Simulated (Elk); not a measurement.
An Elk run on TiNi with settings drawn from a wide range, so not all are converged; totals and levels move with the basis, and no second program has checked them. All numbers below come from DFT, AM05, all-electron APW+lo, Dirac cores, scalar-relativistic bands (Elk 11.2.3 with local patches). Elk's input is in atomic units.

Command: `OMP_NUM_THREADS=1 elk` The run took 0.02 s on 1 thread of Arm Neoverse V2, on a shared host, peak memory 0.04 GiB.

```
tasks
  0
  110
  115
  15
  195

xctype
  30

rgkmax
  7.5

gmaxvr
  12

lmaxapw
  12

lmaxo
  5

lmaxi
  3

nrmtscf
  2

nempty
  6

epspot
  1e-06

epsengy
  1e-05

maxscl
  100

swidth
  0.008

stype
  3

lradstp
  4

mixtype
  3

hmaxvr
  4

nxlo
  2

nxoapwlo
  1

reducebf
  0.5

spinpol
  .true.

tforce
  .false.

sppath
  './'

avec
  5.59100906370 0.00000000000 0.00000000000
  0.00000000000 7.96123085528 0.00000000000
  -1.24972186510 0.00000000000 8.96259360230

atoms
  2
  'Ti.in'
  2
  0.411300000000 0.750000000000 0.718400000000   0.000 0.000 0.000
  0.588700000000 0.250000000000 0.281600000000   0.000 0.000 0.000
  'Ni.in'
  2
  0.961300000000 0.250000000000 0.825200000000   0.000 0.000 -1.000
  0.038700000000 0.750000000000 0.174800000000   0.000 0.000 -1.000

ngridk
  8 6 5
```

Muffin-tin radii in the species files: Ni 2.07, Ti 2.07 bohr.

The cell comes from COD entry 9010010, which wasn't checked; take it as a given geometry. The listed cell was then made from it by scaling, straining or moving an atom.

What does the run give?

It refused before any iteration.
```
Warning(readinput): nxoapwlo beside nxlo (a quality's, too) :  1 2
 they can be nearly the same functions, and loops lose the density: leave one out then
Error(init0): requested spin-polarised run with spin-unpolarised
 exchange-correlation functional
```
